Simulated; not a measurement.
What DFT gives for CrFeP

```xyz
12
Lattice="5.9109 0.0000 0.0000 0.0000 3.6167 0.0000 0.0000 0.0000 6.7470" Properties=species:S:1:pos:R:3 pbc="T T T"
Fe    0.8559    0.9042    3.7871
Fe    2.0996    2.7125    0.4136
Fe    3.8114    0.9042    6.3334
Fe    5.0550    2.7125    2.9599
Cr    0.1608    0.9042    1.1571
Cr    2.7947    2.7125    4.5306
Cr    3.1162    0.9042    2.2164
Cr    5.7502    2.7125    5.5899
P     4.5319    0.9042    4.2081
P     4.3345    2.7125    0.8346
P     1.5764    0.9042    5.9124
P     1.3790    2.7125    2.5389
```

The numbers come from plane-wave PAW DFT: PBE, no spin polarisation, 420 eV, 6×9×5 Γ-centred k points, fermi-dirac occupations (width 0.1 eV). Nothing was relaxed.

(1) What is the formation energy?

(2) Which element gives electrons and which takes them?

(3) What happens at the Fermi level?

(4) What does the stress say?

Origin: a database entry at a rescaled volume. Caveats: no spin polarisation, so a magnetic state may lie lower; atoms or cell far from equilibrium.

## Answers

(1) -0.47 eV an atom against the elements' usual phases (free molecules for gases, crystals otherwise, with no correction for O₂ or N₂), so it is bound against them; other compounds may still compete. Relaxing would lower it.

(2) Bader charges in e: Cr +0.85, Fe +0.10, P -0.95. In the mean Cr gives up most and P takes most.

(3) It is a metal, with about 15 states/eV a cell as the mean within 0.25 eV of the Fermi level, mostly Cr d (70 %) and Fe d (25 %).

(4) The pressure is -18.4 GPa (compression positive), so with the atoms held at these fractions the cell would first shrink. The principal stresses -20.4, -19.1, -15.8 GPa differ, so its shape would change too.

Timing: the run behind this (12 atoms in its input) needed 2.5 min of wall time on one thread (processor not recorded). The program was a development build.
